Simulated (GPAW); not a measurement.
Runs of GPAW 26.7.0 on Cd2SeS. Symmetry: P3m1, No. 156, trigonal system. The conventional cell has a = 4.298 Å, b = 4.298 Å, c = 7.008 Å, α = 90.00°, β = 90.00°, γ = 120.00°. Cd (site symmetry 3m) has 3 S at 2.60 Å and 1 Se at 2.69 Å as nearest neighbours. Cd (site symmetry 3m) is surrounded by 1 S at 2.58 Å and 3 Se at 2.66 Å. Around Se (site symmetry 3m) lie 4 Cd at 2.66 to 2.69 Å. S (site symmetry 3m) has 4 Cd at 2.58 to 2.60 Å as nearest neighbours. The cell comes from a database or a generator and needn't be the stable form of this composition.

```csv
cell,target pressure,gap on the mesh (eV),pressure (GPa),largest force (eV/Å)
relaxed,-,0.67,0.0,0.01
relaxed to 2 GPa,2 GPa,0.73,2.0,0.02
relaxed to 20 GPa,20 GPa,(b),20.0,0.02
relaxed to 5 GPa,5 GPa,(a),5.0,0.01
relaxed to 10 GPa,10 GPa,0.90,10.0,0.01
relaxed to 30 GPa,30 GPa,0.39,30.0,0.01
```

Alike in all rows: task relaxation of cell and atoms; level PBEsol; potentials or basis PAW data sets generated in the run's folder for this functional, pw; no spin polarisation; k mesh 5 × 5 × 3; cutoff (eV) 600; smearing fermi-dirac 0.05 eV.

Question: Estimate the missing entries.

Answer: (a) 0.80; (b) 1.03.

Caveats: the real-space grid changes only in steps as the cell moves.

A k mesh can miss the band edges, and the runs leave out spin-orbit coupling on Cd, Se.

Time and hardware: 6 timed runs behind this (PBEsol cell relaxation; inputs of 4 atoms) took 95 s to 4.6 min of wall time each (median 2 min), on one thread of Intel Xeon 6975P-C (Granite Rapids). The hosts were shared with other jobs, which can slow a run.
